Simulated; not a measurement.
**Yb on a Mg site in MgO**

All numbers are calculated (PBE+U (Yb 6 eV), collinear spin where a state has unpaired electrons to hold, no spin-orbit coupling; PAW set soft_2, 420 eV, k-mesh 2×2×2 shifted by half a step), not measured. The host itself was relaxed with PBE.

The relaxed host crystal (Kohn–Sham gap 4.46 eV over the whole zone):

```yaml
crystal:
  lattice:
    - [0.00000, 2.12679, 2.12679]
    - [2.12679, 0.00000, 2.12679]
    - [2.12679, 2.12679, 0.00000]
  atoms:
    - { symbol: Mg, position: [0.00000, 0.00000, 0.00000] }
    - { symbol: O, position: [0.50000, 0.50000, 0.50000] }
```

Supercell of 32 atoms, rows of the matrix [[-1,-1,-1],[3,-1,-1],[-1,-1,3]] times the cell vectors; Yb on a Mg site at (0.000, 0.000, 0.000) in fractions of the cell above. Atoms are relaxed at the host's cell; charged cells sit in a uniform background.

The defect was relaxed in the charges +1, 0. Distances from the Yb atom (Å), by shell of the perfect crystal:

| shell | perfect crystal | state A | state B |
| --- | --- | --- | --- |
| 6 O | 2.13 | 2.19 | 2.25 |

| state | moment of the cell (μB) | moment on Yb (μB) | 4f electrons on Yb | gap of the cell on the mesh (eV) | carriers |
| --- | --- | --- | --- | --- | --- |
| A | 1.00 | 0.97 | 13.0 | 2.85 | none in the bands |
| B | 0.00 | 0.00 | – | 2.75 | none in the bands |

On this mesh the host's own supercell has a gap of 5.90 eV.

Task: Which state has which charge?

Result: A has charge +1; B has charge 0.

Task: What do these numbers say about the valence and the carriers?

Result: The moment on Yb matches Yb3+ (4f13) at charge +1 and Yb2+ (4f14) at charge 0.

No formation energy is given, since the elements' reference energies were found without the U used here.

Relaxed cell at charge +1:

```
MgO Yb_Mg charge 1
1.0
    -4.2536   -4.2536   -4.2536
    -4.2536    4.2536    4.2536
     4.2536    4.2536   -4.2536
Yb Mg O
1 15 16
Direct
  0.0000 0.7500 0.2500
  0.7452 0.7500 0.5048
  0.5000 0.7500 0.7500
  0.0000 0.2500 0.7500
  0.0000 0.0048 0.9952
  0.7452 0.0048 0.2500
  0.5096 0.0047 0.5047
  0.2547 0.0047 0.7596
  0.2548 0.7500 0.9952
  0.0000 0.4952 0.5048
  0.7453 0.4953 0.7404
  0.7453 0.2404 0.9953
  0.5000 0.2500 0.2500
  0.2547 0.2596 0.5047
  0.4904 0.4953 0.9953
  0.2548 0.4952 0.2500
  0.2567 0.0067 0.2495
  0.9995 0.0067 0.5067
  0.7499 0.0001 0.7500
  0.2501 0.4999 0.7500
  0.2501 0.2500 0.9999
  0.0000 0.2500 0.2500
  0.7499 0.2500 0.5001
  0.5000 0.2500 0.7500
  0.5000 0.0001 0.9999
  0.2567 0.7495 0.5067
  0.0000 0.7500 0.7500
  0.0005 0.4933 0.9933
  0.7433 0.4933 0.2505
  0.5000 0.4999 0.5001
  0.7433 0.7505 0.9933
  0.5000 0.7500 0.2500
```

Caveats: at charge +1: open f or d shells may hold a state above the lowest; semilocal functionals make gaps too small, which shifts levels too; small supercell, so energies and levels can be off by tenths of an eV; the atoms kept the symmetry of the start, so a distorted state could lie lower.

The oxygen shell moves outward in both charge states because either Yb ion is larger than the Mg it replaces. It moves further in the neutral cell, at 2.25 Å against 2.19 Å for charge +1. The extra electron fills the compact 4f shell, which screens the nuclear charge from the outer 5s and 5p shells, so the ion swells and its electrostatic pull on the oxygens weakens. Both distances are short for six-coordinate Yb–O bonds, a sign that the stiff MgO lattice compresses the ion, Yb2+ most of all.

The gap falls well below the host's in both cells, probably for opposite reasons: a filled 4f level above the O 2p band in the neutral cell, and an empty 4f level below the conduction band in the charged one. Yb2+ is isovalent with Mg, whereas Yb3+ acts as an ionised donor and needs a compensating acceptor, such as a Mg vacancy, in a real crystal. The spin moment of Yb3+ is only part of its magnetism, since a 4f hole also carries a large orbital moment.

Cost: 6 of the runs behind this needed 1.4 to 53 s of wall time each (median 7.1 s), on 8 threads of Intel Xeon at 2.5 GHz (Skylake/Cascade Lake). For example: PBE single point (32 atoms), 4.4 s; PBE cell relaxation (2 atoms), 4.7 s; PBE phonon run, 9.4 s; PBE+U relaxation (2 runs, 32 atoms), 23 to 53 s each. Launch command: `dft run input.yaml --threads 8 --pin off --max-ram 16384MiB --backend cpu --events-out ev --progress --plain --runs-dir out`. This isn't a like-for-like benchmark. The machines were shared, so the times are rough. The program was a development build.
